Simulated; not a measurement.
# ZrIr: pressure against volume per atom

Results calculated with an electronic-structure code, not measured. Periodic Kohn-Sham DFT of a crystal at fixed atoms; pressure and stress are positive in compression; the energy is the free energy less that of spherical unpolarised free atoms; site moments are those in the method's own spheres, positive along +z.

Cell of the first row (space group Pm-3m, No. 221):
```
CELL_PARAMETERS angstrom
3.27250 0.00000 0.00000
0.00000 3.27250 0.00000
0.00000 0.00000 3.27250
ATOMIC_POSITIONS crystal
Zr 0.50000 0.50000 0.50000
Ir 0.00000 0.00000 0.00000
```

Settings of every row: method frozen-core PAW; functional PBEsol; relativity scalar; k mesh 12x12x12; filling fermi-dirac; smearing width 0.05 eV; wave cutoff 420 eV; paw set soft_2.

Atom start moment: 0 on all atoms.

Limits: PAW files made with PBE; no spin-orbit coupling on heavy atoms; the cell comes from a prototype or a list of computed structures and needn't be the stable phase.

| row | volume per atom (Å³) | pressure (GPa) |
| --- | --- | --- |
| 1 | 17.523 | -1.001 |
| 2 | 17.888 | ? |
| 3 | 18.253 | -8.567 |
| 4 | 18.618 | -11.76 |
| 5 | 18.983 | -14.613 |

Question: what pressure should row 2 give?

Worked fit of pressure. Take u = (V_r/V)^(2/3) − 1 with V_r = 18.435 Å³ an atom, which is twice the finite (Eulerian) strain; such expansions in the strain, on which the Birch-Murnaghan equation of state is built, carry the rest volume and the bulk modulus. The shown rows have u = 0.0344, 0.00664, -0.00656, -0.01934. Least squares give pressure = −10.2057 + 242.137 × u + 739.35 × u² GPa; a straight line predicts inner rows, each left out in turn, worse (root mean square 0.33 against 0.0047 GPa). The rows lie off it by 0.000, -0.002, 0.002, -0.001. The withheld row has u = 0.02028, so the fit gives −10.2057 + 242.137 × (0.02028) + 739.35 × (0.02028)² = -4.991 GPa.

The calculation gave -4.995 GPa. The fit lies 0.004 GPa (0.029 % of the column's range) above it; its largest miss of a shown row is 0.002 GPa.

Run times: 5 timed runs behind this (inputs of 2 atoms) took 3 to 12 s of wall time each (median 3.1 s), on one thread (processor not recorded). The program was a development build.
